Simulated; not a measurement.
## Trial inputs on ZnPt

All trials start from this input:

```yaml
crystal:
  lattice:
    - [2.864, 0.0, 0.0]
    - [0.0, 2.864, 0.0]
    - [0.0, 0.0, 3.51]
  atoms:
    - { symbol: Zn, position: [0.5, 0.5, 0.5] }
    - { symbol: Pt, position: [0.0, 0.0, 0.0] }
basis:
  ecutwfc: 420
kpoints:
  mp_grid: { grid: [6, 6, 4] }
hamiltonian:
  xc: pbe
scf:
  occupations: { method: gaussian, width: 0.1 }
output:
  forces: true
  stress: true
  eigenvalues: true
```

Command:

```bash
dft run input.yaml --threads 1 --pin off --max-ram 1331MiB --backend cpu --events-out ev --progress --plain --runs-dir out
```

The run converges in 6 SCF iterations on 30 irreducible k-points: pressure 1.92 GPa, no gap.

Settings here are deliberately varied, not converged. Each trial's input is given as a difference from the reference's; energies are extrapolated to zero smearing where there is one, and pressure is positive in compression.

Trial 1:

```diff
 basis:
-  ecutwfc: 420
+  precision: f64
 kpoints:
-  mp_grid: { grid: [6, 6, 4] }
+  mp_grid: { grid: [4, 5, 5] }
 hamiltonian:
-  xc: pbe
+  xc: pw92
```

The run converges in 6 SCF iterations on 27 irreducible k-points: pressure -10.90 GPa, no gap. It warns that the mesh lowers the symmetry.

Trial 2 (origin moved):

```diff
 crystal:
   atoms:
-    - { symbol: Zn, position: [0.5, 0.5, 0.5] }
-    - { symbol: Pt, position: [0.0, 0.0, 0.0] }
+    - { symbol: Zn, position: [0.598, 0.724, 0.852] }
+    - { symbol: Pt, position: [0.098, 0.224, 0.352], spin: 2.0 }
+  symmetry: { tolerance: 0.01 }
 kpoints:
-  mp_grid: { grid: [6, 6, 4] }
+  mp_grid: { kspacing: 1.4 }
 scf:
+  lower_state_search: "off"
 output:
+  populations: true
+magnetization:
+  spin_polarized: true
+  magnetic_field: 100
```

The run converges in 18 SCF iterations on 6 irreducible k-points: pressure 11.63 GPa, no gap, cell moment 0.23 μB (in the typed magnetic field).

Trial 3 (origin moved):

```diff
 crystal:
   atoms:
-    - { symbol: Zn, position: [0.5, 0.5, 0.5] }
-    - { symbol: Pt, position: [0.0, 0.0, 0.0] }
+    - { symbol: Zn, position: [0.826, 1.135, 0.557] }
+    - { symbol: Pt, position: [0.326, 0.635, 0.057] }
 kpoints:
-  mp_grid: { grid: [6, 6, 4] }
+  mp_grid: { grid: [3, 4, 2], shift: [0, 0, 0.5] }
 hamiltonian:
+  dispersion: d3bj
 output:
-  forces: true
+  forces: false
```

The run converges in 6 SCF iterations on 6 irreducible k-points: pressure -4.90 GPa, no gap. It warns that the mesh lowers the symmetry.

Trial 4:

```diff
 crystal:
   lattice:
-    - [2.864, 0.0, 0.0]
-    - [0.0, 2.864, 0.0]
-    - [0.0, 0.0, 3.51]
+    - [1.4126462762, 0.0, 0.0]
+    - [0.0, 1.4126462762, 0.0]
+    - [0.0, 0.0, 1.7312808762]
 kpoints:
-  mp_grid: { grid: [6, 6, 4] }
+  mp_grid: { grid: [2, 2, 1], shift: [0, 0, 0.5] }
 hamiltonian:
+  dispersion: d3bj
 scf:
+  max_iter: 98
```

The SCF settles after 9 iterations, but the program refuses the result:

```text
Error: refused after 9 iterations: one_centre_occupation = 3.75e0 (threshold 2.00e0); read on the Pt atom at site 1 (counted from 0), in its partial waves of l = 1. The loop had accepted its state. The figure is how many electrons the atom's PAW partial-wave expansion lays in one spin orbital inside its sphere …
```

Next try, with these keys changed back:

```diff
 crystal:
   lattice:
-    - [1.4126462762, 0.0, 0.0]
-    - [0.0, 1.4126462762, 0.0]
-    - [0.0, 0.0, 1.7312808762]
+    - [2.864, 0.0, 0.0]
+    - [0.0, 2.864, 0.0]
+    - [0.0, 0.0, 3.51]
```

The run converges in 13 SCF iterations on 3 irreducible k-points: pressure 4.26 GPa, no gap.

Trial 5:

```diff
 crystal:
   atoms:
-    - { symbol: Pt, position: [0.0, 0.0, 0.0] }
+    - { symbol: Pt, position: [0.0, 0.0, 0.0], spin: -0.1 }
 basis:
-  ecutwfc: 420
+  ecutwfc: "12 Ha"
 scf:
+  lower_state_search: "off"
+  convergence: { dr2_threshold: "1e-7 eV" }
 output:
+  populations: true
+magnetization:
+  spin_polarized: true
```

The run converges in 14 SCF iterations on 30 irreducible k-points: energy 26.4 meV per atom above the reference, pressure 2.03 GPa, no gap, cell moment 0.00 μB. It warns that the cutoff lies under the recommended one, 420 eV for these potentials; that the starting moments were lost; that the SCF threshold is loose for the stress.

Trial 6:

```diff
 crystal:
   lattice:
-    - [2.864, 0.0, 0.0]
-    - [0.0, 2.864, 0.0]
-    - [0.0, 0.0, 3.51]
+    - [2.1102132424, 0.0, 0.0]
+    - [0.0, 2.1102132424, 0.0]
+    - [0.0, 0.0, 2.586190112]
 basis:
-  ecutwfc: 420
+  ecutwfc: 60
 kpoints:
-  mp_grid: { grid: [6, 6, 4] }
+  mp_grid: { grid: [2, 2, 2] }
 scf:
+  max_iter: 99
+accuracy: high
```

The program refuses the input:

```text
Error: inconsistent input (basis.ecutwfc, kpoints): the smallest per-k basis holds n_pw = 8 plane waves (k-point 5, counted from 0 among those solved) but the deck needs at least 16 band(s) per channel, and no run solves more bands than the smallest per-k basis has plane waves …
```

Next try, with these keys changed back:

```diff
 basis:
-  ecutwfc: 60
+  ecutwfc: 420
```

The run converges in 10 SCF iterations on 6 irreducible k-points: energy 20.46 eV per atom above the reference, pressure 1688 GPa, no gap.

Trial 7 (one atom moved):

```diff
 crystal:
   atoms:
-    - { symbol: Pt, position: [0.0, 0.0, 0.0] }
+    - { symbol: Pt, position: [0.0174581006, 0.0, 0.0] }
```

The run converges in 6 SCF iterations on 48 irreducible k-points: energy 2.64 meV per atom above the reference, pressure 2.06 GPa, largest force 0.211 eV/Å, no gap.

Trial 8:

```diff
 hamiltonian:
+  hubbard: { sites: [{ species: Zn, l: d, u_eff: 0.63 }] }
```

The run converges in 8 SCF iterations on 30 irreducible k-points: pressure 2.02 GPa, no gap. It warns that the count of filled bands differs between k-points. Under a U the state reached may not be the lowest.

Timing: 10 of the runs behind this (inputs of 2 atoms; 1 unconverged or failed) lasted 2.3 to 12 s of wall time each (median 5 s), on one thread (processor not recorded). For example: PBE+D3(BJ) single point (2 runs), 2.3 to 2.8 s each; PBE single point (5 runs), 3.4 to 11 s each; PBE+U single point, 12 s. Each time covers all that its run computed. The program was a development build.
